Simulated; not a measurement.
# Ta2C under changes of volume

One of the cells (13.774 Å³/atom); the others are scaled copies at fixed shape and fractional positions:

```
CELL_PARAMETERS angstrom
3.10590 0.00000 0.00000
-1.55295 2.68979 0.00000
0.00000 0.00000 4.94640
ATOMIC_POSITIONS crystal
Ta 0.66667 0.33333 0.74799
Ta 0.33333 0.66667 0.25201
C 0.00000 0.00000 0.00000
```

- Program: an electronic-structure code
- Functional: LDA
- Potentials or basis: all-electron LAPW, scalar-relativistic
- Cutoff: 316 eV (chosen from the basis error)
- Basis error allowed: 0.002 eV/atom
- k mesh: 10 × 10 × 6
- Occupations: fermi-dirac, width 0.05 eV
- Spin: no spin polarisation

```csv
volume (Å³/atom),energy over the lowest point (meV/atom),pressure (GPa),largest force (eV/Å)
12.948,?,?,?
13.223,0.41,3.4,0.234
13.499,0.00,-2.8,0.040
13.774,9.67,-8.4,0.138
14.050,28.52,-13.4,0.303
14.325,55.57,-17.9,0.455
14.601,90.01,-22.0,0.596
```

Q: What does the run at 12.948 Å³/atom give?

A: Energy over the lowest point 12.08 meV/atom; pressure 10.3 GPa; largest force 0.445 eV/Å.

Worked out: A Birch-Murnaghan fit of order 3 (a polynomial in V^(-2/3)) to the other rows has its minimum at 13.37 Å³/atom with B0 = V·E''(V) = 301 GPa and B' = 4.2 at fixed shape and positions, which overstates the stiffness. It gives 12.12 meV/atom at 12.948 Å³/atom, against the run's 12.08, and -dE/dV = 10.3 GPa, against 10.3.

Energies are extrapolated to zero smearing.

Cost: 7 timed runs behind this (LDA single point; inputs of 3 atoms) needed 25 to 27 s of wall time each (median 26 s), on 2 threads of Arm Neoverse V2. Launch command: `dft run input.yaml --threads 2 --pin off --max-ram 8192MiB --backend cpu --events-out ev --progress --plain --runs-dir out`. The hosts were shared with other jobs. The program was a development build.
